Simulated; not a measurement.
The system is Li3Sb.

```
Sb Li
1.0
     0.00000    3.27246    3.27246
     3.27246    0.00000    3.27246
     3.27246    3.27246    0.00000
Sb Li
1 3
Direct
  0.00000 0.00000 0.00000
  0.25000 0.25000 0.25000
  0.75000 0.75000 0.75000
  0.50000 0.50000 0.50000
```

The cell comes from a database or a generator and needn't be the stable form of this composition.

Base run:

- Program: an electronic-structure code
- Functional: PBEsol
- Potentials or basis: built-in PAW
- Cutoff: 420 eV
- Density cutoff: 1680 eV
- k mesh: 8 × 8 × 8
- Occupations: fixed
- Spin: no spin polarisation

Its results: band gap on the k mesh 0.71 eV, indirect (least direct gap 2.27 eV); pressure -0.8 GPa.

**Question.** After a change of settings the same cell gave: band gap on the k mesh 0.74 eV, indirect (least direct gap 2.25 eV); pressure -2.4 GPa. Which change was it?
A. functional from PBEsol to r2SCAN; cutoff from 420 eV to 500 eV; density cutoff from 1680 eV to 2000 eV; level from pbesol to r2scan
B. functional from PBEsol to LDA; level from pbesol to lda
C. k mesh from 8 × 8 × 8 to 7 × 7 × 7; occupations from fixed to fermi-dirac, width 0.05 eV; potential files from those of the base run to others of the same set

**Answer.** B.

Caveats: spin-orbit coupling is left out, which moves the levels of the heavy elements; the PAW data sets come from PBE, with cores solved anew for the run's functional, which leaves a small shift of forces and pressure.

Not every run made on this cell is shown here.

Wall times with 4 atoms in the input: LDA band structure, 1.3 s; r2SCAN band structure, 2.5 s; PBEsol band structure (2 runs), 1.3 to 6.2 s each. They ran on 2 threads of AMD EPYC 7R13 (Zen 3) or Arm Neoverse N1. Launch command of the longest: `dft run input.yaml --threads 2 --pin off --max-ram 5632MiB --backend cpu --events-out ev --progress --plain --runs-dir out`. Each time covers all that its run computed. The hosts were shared, and the program was a development build.
